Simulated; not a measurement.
HfO2:

```
Hf O
1.0
     0.00000    2.55750    2.55750
     2.55750    0.00000    2.55750
     2.55750    2.55750    0.00000
Hf O
1 2
Direct
  0.00000 0.00000 0.00000
  0.75000 0.75000 0.75000
  0.25000 0.25000 0.25000
```

Measurements of this composition are mostly on another form, of space group No. 14.

Base run:

- Program: an electronic-structure code
- Functional: LDA
- Potentials or basis: all-electron LAPW, scalar-relativistic
- Cutoff: 343 eV (chosen from the basis error)
- Basis error allowed: 0.002 eV/atom
- k mesh: 9 × 9 × 9
- Occupations: fermi-dirac, width 0.05 eV
- Spin: no spin polarisation

Its results: band gap on the k mesh 3.61 eV, indirect (least direct gap 3.73 eV); pressure -16.5 GPa.

The run is repeated on the same cell with these changes: functional from LDA to r2SCAN. What comes out?

Band gap on the k mesh 4.31 eV, indirect (least direct gap 4.42 eV); pressure -8.5 GPa.

r2SCAN gives the wider gap, since meta-GGAs in the generalised Kohn-Sham scheme recover part of the derivative discontinuity.

Caveats: spin-orbit coupling is left out, which moves the levels of the heavy elements; the mesh misses the band edges, which the band path finds closer together.

Wall time of the runs with 3 atoms in the input: LDA band structure, 13 s; r2SCAN band structure, 15 s. They ran on 2 threads of Arm Neoverse V1. This isn't a like-for-like benchmark. The hosts were shared with other jobs. The program was a development build.
